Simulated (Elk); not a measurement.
# Te$_{2}$Mo (P6_3/mmc): what TB-mBJ changes

```xyz
6
Lattice="3.5182 0.0000 0.0000 -1.7591 3.0469 0.0000 0.0000 0.0000 13.9736" Properties=species:S:1:pos:R:3 pbc="T T T"
Te    0.0000    2.0312    8.6776
Te    1.7591    1.0156    1.6908
Te    0.0000    2.0312   12.2828
Te    1.7591    1.0156    5.2960
Mo    0.0000    2.0312    3.4934
Mo    1.7591    1.0156   10.4802
```

Unless marked otherwise, the numbers come from LDA, all-electron APW+lo in Elk 11.2.3 with local patches, scalar-relativistic. k mesh 6×6×2, Fermi-Dirac smearing of 0.027 eV, RKmax 7.5. Cell and positions are as listed in the database, not relaxed.

(1) The LDA gap on a 8×8×2 mesh is 0.777 eV. What does the TB-mBJ potential give (8×8×2 mesh)?

(2) How do the band masses compare? Directions are Cartesian, branches that no parabola fits are left out, and branches are counted from each run's own edge, so equal numbers needn't be the same band.

Answers

(1) 0.891 eV with c = 1.179; the least direct gap is 1.217 eV.

(2) LDA:

* Band gap: 0.7767 eV

```
   side  k a (r.l.u.)  k b (r.l.u.)  k c (r.l.u.)  direction  number  level from edge (eV)  band mass (mₑ)
valence             0             0             0          x       3                -1.023           -12.9
valence             0             0             0          x       2                -0.318           0.304
valence             0             0             0          x       1                     0            -1.2
valence             0             0             0          z       3                -1.023           -9.33
valence             0             0             0          z       2                -0.318           0.278
valence             0             0             0          z       1                     0           -2.88
valence             0             0             0        x+y       3                -1.023           -12.9
valence             0             0             0        x+y       2                -0.318           0.304
valence             0             0             0        x+y       1                     0            -1.2
valence             0             0             0      x+y+z       3                -1.023           -11.4
valence             0             0             0      x+y+z       2                -0.318           0.295
valence             0             0             0      x+y+z       1                     0           -1.49
```

TB-mBJ:

```
Band gap : 0.8907 eV
```

```tsv
side	k a (r.l.u.)	k b (r.l.u.)	k c (r.l.u.)	direction	number	level from edge (eV)	band mass (mₑ)
valence	0	0	0	x	3	-0.987	3.71
valence	0	0	0	x	2	-0.398	0.313
valence	0	0	0	x	1	0	-1.23
valence	0	0	0	z	3	-0.987	-0.106
valence	0	0	0	z	2	-0.398	0.193
valence	0	0	0	z	1	0	-2.33
valence	0	0	0	x+y	3	-0.987	3.71
valence	0	0	0	x+y	2	-0.398	0.313
valence	0	0	0	x+y	1	0	-1.23
valence	0	0	0	x+y+z	3	-0.987	-0.338
valence	0	0	0	x+y+z	2	-0.398	0.259
valence	0	0	0	x+y+z	1	0	-1.46
```

Keep in mind: no spin-orbit coupling on heavy atoms; the k mesh misses the point K, so gaps read on it can be too wide; TB-mBJ has no energy functional, levels alone carry meaning; semilocal gaps are low, and what follows the gap (onsets, screening, light masses) shifts with it; this read-out of Elk was held against a second program or published values on a few crystals only; TB-mBJ tends to narrow bands, so its masses often come out heavy.

Run times: 5 timed runs behind this (inputs of 6 atoms) took 18 to 30 s of wall time each (median 29 s), on 2 threads of Arm Neoverse V2. Launch command: `OMP_NUM_THREADS=2 elk`. The hosts were shared with other jobs, which can slow a run.
